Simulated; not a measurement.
# How the gradients follow the element M in BaF2 and its analogues

Computed with an electronic-structure code: DFT, r2SCAN, plane waves and PAW, scalar-relativistic, 500 eV cutoff. The cells come from the COD and the Materials Project (computed, not necessarily observed phases), with the atoms as given or relaxed (PBE, cell held). Spin–orbit coupling is left out, which moves gradients at and beside heavy atoms (Ba) by some per cent and at some sites by far more. All compounds take space group Pnma with the same Wyckoff sites and nearly the same cell shape, and differ in the element M (F, H, Br). Sites are named by their Wyckoff letter. V_zz in 10²¹ V/m².

```tsv
M	compound	source	cell edges (Å)	first shell of Ba on c	Ba on c: V_zz (η)
F	BaF2	MP	6.714, 4.053, 7.979	9 F at 2.61–3.02 Å	-7.65 (0.78)
H	BaH2	MP	6.843, 4.178, 7.891	9 H at 2.61–3.02 Å	?
Br	BaBr2	COD, relaxed	8.276, 4.956, 9.919	9 Br at 3.22–3.79 Å	-4.60 (0.68)
```

Question: Estimate the values withheld for BaH2.

Answer: Ba on c: 5.24 (0.84).

Timing: 3 timed runs behind this (inputs of 12 atoms) took 31 s to 1.8 min of wall time each, on one thread of Arm Neoverse V1 or Arm Neoverse V2 (where recorded). Some hosts were shared with other jobs. The program was a development build.
